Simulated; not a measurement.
SO₂ on several surfaces: where does it stick?

Plane-wave DFT, PBE+D3(BJ), scalar-relativistic PAW potentials, cutoff 420 eV, no spin-orbit coupling; no spin polarisation. One SO₂ on the relaxed slab of each surface, relaxed from 2 starts; the lowest end is kept. E_ads counts from the clean slab and the free molecule, negative is bound, no zero-point or thermal terms.

| surface | area per molecule (Å²) | slab thickness (Å) |
| --- | --- | --- |
| Pt (Fm-3m)(111), top plane Pt | 27 | 4.5 |
| WC (P-6m2)(100), top plane W | 33 | 5.9 |
| NbN (Fm-3m)(100), top plane NbN | 38 | 4.4 |

Problem. Order the surfaces by binding, and say what becomes of the molecule.

Solution.
| surface | E_ads (eV) | ends as | lowest atom over the slab (Å) |
| --- | --- | --- | --- |
| WC (P-6m2)(100), top plane W | -5.71 | O + SO | 1.38 |
| NbN (Fm-3m)(100), top plane NbN | -3.19 | one piece | 1.73 |
| Pt (Fm-3m)(111), top plane Pt | -1.55 | one piece | 1.99 |

Problem. What does that mean for selective growth or etching at 500 K?

Solution. Where it stays in one piece the residence time is τ = 10⁻¹³ s × exp(−E_ads/k_BT): NbN (Fm-3m)(100), top plane NbN 10^19 s, Pt (Fm-3m)(111), top plane Pt 10^3 s. Times of over a second mean that it doesn't desorb within a process step: it stays, reacts or is displaced. Where it came apart without a barrier in the relaxation, the energy is that of a reaction, and the way back is recombination. The spread of 4.16 eV between the strongest and the weakest surface is 97 k_BT, which favours WC (P-6m2)(100), top plane W. Selectivity in a process also hangs on barriers, coverage, defects and the groups that really cover the surface; few starts were tried, so lower ends can exist.

Spin-orbit coupling, left out, matters for the members with heavy elements. Spin was left out for Pt (Fm-3m)(111), top plane Pt, WC (P-6m2)(100), top plane W, NbN (Fm-3m)(100), top plane NbN, where a magnetic state may lie lower. Slabs are thin, meshes coarse (errors of a tenth or two of an eV), and their faces ideal or simply closed, not reconstructed as in a reactor.

Cost: about 320 core-minutes for the runs cited, on Intel Xeon 6975P-C (Granite Rapids), Intel Xeon Platinum 8488C (Sapphire Rapids), Arm Neoverse V2 (shared hosts).